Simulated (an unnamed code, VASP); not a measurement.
## Two plane-wave programs on MgB2H8

```xyz
22
Lattice="5.6491 0.0000 0.0000 0.0000 5.6491 0.0000 0.0000 0.0000 6.0408" Properties=species:S:1:pos:R:3 pbc="T T T"
Mg    2.8246    2.8246    3.0186
Mg    0.0000    0.0000    6.0390
B     1.3524    4.2967    4.4950
B     4.2967    1.3524    4.4950
B     4.1770    4.1770    1.4745
B     1.4722    1.4722    1.4745
H     0.2274    3.9521    4.8508
H     5.4217    1.6970    4.8508
H     3.0520    4.5216    1.8304
H     2.5971    1.1276    1.8304
H     1.6970    5.4217    4.8508
H     3.9521    0.2274    4.8508
H     4.5216    3.0520    1.8304
H     1.1276    2.5971    1.8304
H     2.1446    3.5045    4.9743
H     3.5045    2.1446    4.9743
H     4.9692    4.9692    1.9539
H     0.6799    0.6799    1.9539
H     1.3190    4.3301    3.2855
H     4.3301    1.3190    3.2855
H     4.1436    4.1436    0.2651
H     1.5055    1.5055    0.2651
```

The cell comes from a database or a generator and needn't be the stable form of this composition.

Alike in both runs: task electric field gradients; functional PBE; k mesh 5 × 5 × 5; occupations fermi-dirac, width 0.02 eV; no spin polarisation.

|  | VASP | unnamed code |
| --- | --- | --- |
| version | VASP 6.6.1 | unnamed code |
| potentials or method | VASP PAW PBE potentials, release 64 (Mg, B, H) | plane-wave PAW, scalar-relativistic |
| plane-wave cutoff (eV) | 520 | 420 |
| valence electrons in the cell | 32 | 48 |

```tsv
	VASP	unnamed code	unnamed code less VASP
gap on the k mesh at the Fermi level (eV)	5.64	5.65	+0.007
pressure (GPa)	-0.2	0.0	+0.22
largest component of the traceless stress (GPa)	0.42	0.42	-0.008
rms of the force components (eV/Å)	0.079	0.078	-0.0013
Vzz of the field gradient on the site that differs most (V/Å²)	4.9	7.2	+2.29
```

Atom by atom the forces differ by 0.007 eV/Å (rms over components). The two sets of potentials don't hold the same shells in valence.

Caveats: an odd mesh through Γ misses points on the zone boundary, where band edges often lie.

Cost of the runs:

- unnamed code: 18 s of wall time on 1 thread of an Arm Neoverse V2, started by `dft run input.yaml --threads 1 --pin off --max-ram 2560MiB --backend cpu --events-out ev --progress --plain --runs-dir out`.

Each run was timed once on a host shared with other jobs, which can slow it. A run may also have computed things that aren't shown. The unnamed code was a development build.
